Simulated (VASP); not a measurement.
Wanted: the native input for a VASP 6.6.1 run.

```
Task                   : single point
Functional             : PBE
Potentials or basis    : VASP PAW PBE potentials, release 64 (Ti_sv, Fe)
Cutoff                 : 520 eV
k mesh                 : 3 × 6 × 6
Occupations            : fermi-dirac, width 0.08 eV
Spin                   : collinear spin, typed start
Starting moments       : [0.0, 0.0, 3.0, 3.0] μB
Dipole correction      : no
Further INCAR settings : ALGO = Normal; EDIFF = 1e-07; NBANDS = 32
```

The structure of TiFe lies in POSCAR:

```
TiFe
1.0
    5.9520000000      0.0000000000      0.0000000000
    0.0000000000      2.9760000000      0.0000000000
    0.0000000000      0.0000000000      2.9760000000
Ti Fe
2 2
Direct
    0.2350285618      0.4946646505      0.4176367608
    0.7407338710      0.4641038306      0.5535342742
    0.0022044691      0.0334805108      0.0056441532
    0.5185705645      0.0018608871      0.0190661962
```

One way to write it, as run:

INCAR

```
SYSTEM = TiFe
ALGO = Normal ; EDIFF = 1E-7
ENCUT = 520 ; GGA = PE
ISIF = 2 ; ISMEAR = -1
ISPIN = 2 ; LASPH = .True.
LCHARG = .False. ; LMAXMIX = 4
LORBIT = 11 ; LREAL = .False.
LWAVE = .False. ; MAGMOM = 0 0 3 3
NBANDS = 32 ; NELM = 150
PREC = Accurate ; SIGMA = 0.08
```

KPOINTS

```
k-points
0
Gamma
  3 6 6
  0 0 0
```

Potentials or basis: VASP PAW PBE potentials, release 64 (Ti_sv, Fe).

Command:

```sh
$ cat potpaw_PBE.64/Ti_sv/POTCAR potpaw_PBE.64/Fe/POTCAR > POTCAR
$ mpirun -np 1 vasp_std > vasp.out
```

Results of the run:

* Pressure: -0.5 GPa
* Largest force: 1.571 eV/Å
* Band gap on the k mesh: none (metal or under the smearing width)
* Net moment: 0.08 μB per cell
* Site moments: Ti -0.04; Fe +0.12, +0.07 μB
* Valence electrons inside the program's atomic spheres: Ti 10.35, 10.39; Fe 7.40, 7.36

Caveat: forces of over 1 eV/Å show positions far from the minimum, so gaps and moduli don't describe the material at rest.

Run time: 3.7 min on 1 thread of Intel(R) Xeon(R) Platinum 8488C (Sapphire Rapids), with other jobs on the host, peak memory 0.28 GiB.
